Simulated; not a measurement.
**NaI under changes of volume**

One of the cells (33.899 Å³/atom); the others are scaled copies at fixed shape and fractional positions:

```
CELL_PARAMETERS angstrom
0.00000 3.23640 3.23640
3.23640 0.00000 3.23640
3.23640 3.23640 0.00000
ATOMIC_POSITIONS crystal
I 0.50000 0.50000 0.50000
Na 0.00000 0.00000 0.00000
```

```yaml
Program: an electronic-structure code
Functional: r2SCAN
Potentials_or_basis: all-electron LAPW, scalar-relativistic
Cutoff: 133 eV (chosen from the basis error)
Basis_error_allowed: 0.001 eV/atom
k_mesh: 7 × 7 × 7
Occupations: fermi-dirac, width 0.05 eV
Spin: no spin polarisation
```

| volume (Å³/atom) | energy over the lowest point (meV/atom) | pressure (GPa) | gap on the mesh (eV) |
| --- | --- | --- | --- |
| 31.865 | ? | ? | ? |
| 32.543 | 2.18 | 0.7 | 4.56 |
| 33.221 | 0.30 | 0.3 | 4.49 |
| 33.899 | 0.00 | -0.1 | 4.43 |
| 34.577 | 1.12 | -0.4 | 4.37 |
| 35.255 | 3.50 | -0.7 | 4.31 |
| 35.933 | 6.98 | -0.9 | 4.26 |

What does the run at 31.865 Å³/atom give?

Energy over the lowest point 5.87 meV/atom; pressure 1.1 GPa; gap on the mesh 4.63 eV.

Worked out: A Birch-Murnaghan fit of order 3 (a polynomial in V^(-2/3)) to the other rows has its minimum at 33.69 Å³/atom with B0 = V·E''(V) = 17.2 GPa and B' = 4.9. It gives 5.86 meV/atom at 31.865 Å³/atom, against the run's 5.87, and -dE/dV = 1.1 GPa, against 1.1. A straight line through the other rows of the gap, of slope -3.03 eV per unit of ln V (its deformation potential), extrapolates to 4.62 eV, against the run's 4.63.

Energies are extrapolated to zero smearing.

Caveats: spin-orbit coupling is left out, which moves the levels of the heavy elements.

Cost: 7 timed runs behind this (r2SCAN single point; inputs of 2 atoms) took 4.6 to 5.2 s of wall time each (median 4.8 s), on one thread of Intel Xeon Platinum 8259CL (Skylake/Cascade Lake). Launch command: `dft run input.yaml --threads 1 --pin off --max-ram 3072MiB --backend cpu --events-out ev --progress --plain --runs-dir out`. The hosts were shared, and the program was a development build.
